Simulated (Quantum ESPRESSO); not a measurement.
## V: equation of state with PBEsol

Crystal: V.

```
V
1.0
    -1.51435    1.51435    1.51435
     1.51435   -1.51435    1.51435
     1.51435    1.51435   -1.51435
V
1
Cartesian
  0.0000 0.0000 0.0000
```

```yaml
Program: Quantum ESPRESSO 7.5
Task: equation of state
Functional: PBEsol
Potentials_or_basis: PseudoDojo 0.4.1 SR PBEsol standard
Cutoff: 1143 eV
Density_cutoff: 4572 eV
k_mesh: 12 × 12 × 12
Occupations: fermi-dirac, width 0.05 eV
Spin: collinear spin, ferromagnetic start
Starting_moments: "[2.0] μB"
Mixing_beta: 0.3
Most_SCF_iterations: 120
SCF_threshold: 2e-10 Ry
```

```
Equilibrium volume : 12.96 Å³/atom (rough: see the caveat)
Bulk modulus       : 194 GPa (rough)
```

Energy against volume, from the lowest point:
| volume (Å³/atom) | energy (meV/atom) |
| --- | --- |
| 13.058 | 0.00 |
| 13.336 | 5.97 |
| 13.613 | 18.21 |
| 13.891 | 36.15 |
| 14.169 | 59.25 |
| 14.447 | 87.00 |
| 14.725 | 118.95 |

All runs of the series together: 4.6 min on 1 thread of Intel(R) Xeon(R) Platinum 8488C (Sapphire Rapids), with other jobs on the host.

Caveat: the minimum lies near or beyond the end of the volumes run.
